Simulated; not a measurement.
## BaReH₉: what each run costs

Cell: 22 atoms, space group Cmcm, a = 5.376 Å, b = 5.376 Å, c = 9.366 Å, α = 90.00°, β = 90.00°, γ = 122.07°.

All runs are DFT with the program on 1 thread of Arm Neoverse N1 (aarch64; 8 cores open to the job, memory cap 2.5 GiB, no GPU), a shared host.

(1) Rank the runs by wall time, shortest first.
A. single point, r2SCAN, 500 eV, 6×6×3 k-points, smearing 0.02 eV
B. single point, PBE with spin–orbit coupling, 420 eV, 6×6×3 k-points, smearing 0.02 eV
C. single point, PBE, 420 eV, 6×6×3 k-points, smearing 0.02 eV

Results:

(1) C (50 s, 0.65 GiB), A (1.7 min, 1.1 GiB), B (6.3 min, 1.5 GiB).
